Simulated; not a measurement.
# CoGe: the cost of one run

Program: an electronic-structure code. Level of theory: DFT PBEsol, scalar-relativistic, plane waves, PAW. These are calculated values, not measurements.

1 further run of the same task is left out (set aside as unsound or not needed).

### Step 1. The system as given

Symmetry: C2/m, No. 12, monoclinic system. The conventional cell has a = 11.519 Å, b = 3.713 Å, c = 4.864 Å, α = 90.00°, β = 99.54°, γ = 90.00°. Co (site symmetry 2/m) has 6 Ge at 2.37 to 2.42 Å and 4 Co at 2.43 to 2.55 Å as nearest neighbours. Co (site symmetry 2/m) is surrounded by 6 Ge at 2.35 to 2.40 Å and 4 Co at 2.43 to 2.55 Å. Co (site symmetry m) is surrounded by 6 Ge at 2.36 to 2.48 Å and 4 Co at 2.55 to 2.66 Å. Ge (site symmetry m) has 6 Co at 2.40 to 2.48 Å as nearest neighbours. Ge (site symmetry m) is surrounded by 6 Co at 2.35 to 2.37 Å.

Structure file:

```cif
data_structure
_symmetry_space_group_name_H-M 'C2/m'
_symmetry_Int_Tables_number 12
_cell_length_a 11.5190
_cell_length_b 3.7134
_cell_length_c 4.8639
_cell_angle_alpha 90.000
_cell_angle_beta 99.543
_cell_angle_gamma 90.000
_cell_volume 205.17
loop_
_atom_site_label
_atom_site_type_symbol
_atom_site_symmetry_multiplicity
_atom_site_Wyckoff_symbol
_atom_site_fract_x
_atom_site_fract_y
_atom_site_fract_z
_atom_site_occupancy
Co1 Co 2 a 0.00000 0.00000 0.00000 1
Co2 Co 2 c 0.00000 0.00000 0.50000 1
Co3 Co 4 i 0.30278 0.50000 0.67299 1
Ge1 Ge 4 i 0.31663 0.50000 0.18106 1
Ge2 Ge 4 i 0.06957 0.50000 0.28143 1
```

It goes back to an entry of the Materials Project, which need not be the stable form.

This cell was relaxed beforehand with the same method: volume 12.82 Å³/atom, gap on the mesh none (metal).

### Step 2. Zero of energy

The reference gives a free energy of -37388.3127 eV, pressure 0.04 GPa, largest force 0.034 eV/Å and gap on the mesh none (metal). It was computed beforehand with the settings of the runs below.

### Step 3. Next: a two-dimensional strain map

The cell is strained by p along both x and y and by q along z, with fractional coordinates fixed.

### Step 4. Point p = -0.050, q = -0.050

The input, input.yaml:

```yaml
crystal:
  lattice:
    - [5.4714993183, -1.7638428663, -0.0057213075]
    - [5.4714993183, 1.7638428663, -0.0057213075]
    - [-0.761270085, 0.0, 4.5575562172]
  atoms:
    - { symbol: Co, position: [0.0, 0.0, 0.0] }
    - { symbol: Co, position: [0.0, 0.0, 0.5] }
    - { symbol: Co, position: [0.8027816938, 0.8027816938, 0.6729854751] }
    - { symbol: Co, position: [0.1972183062, 0.1972183062, 0.3270145249] }
    - { symbol: Ge, position: [0.8166319769, 0.8166319769, 0.1810615439] }
    - { symbol: Ge, position: [0.1833680231, 0.1833680231, 0.8189384561] }
    - { symbol: Ge, position: [0.5695692598, 0.5695692598, 0.2814340445] }
    - { symbol: Ge, position: [0.4304307402, 0.4304307402, 0.7185659555] }
basis:
  ecutwfc: 420
kpoints:
  mp_grid: { grid: [12, 12, 8] }
hamiltonian:
  xc: pbesol
scf:
  occupations: { method: gaussian, width: 0.15 }
output:
  forces: true
  stress: true
  eigenvalues: true
```

Started as:

```bash
> dft run input.yaml --threads 2 --pin off --max-ram 5120MiB --backend cpu --events-out ev --progress --plain --runs-dir out
```

What time and memory should one allow on 2 threads of Intel Xeon 6975P-C (Granite Rapids), shared host?

About 34 s, with a peak of 1.6 GiB.
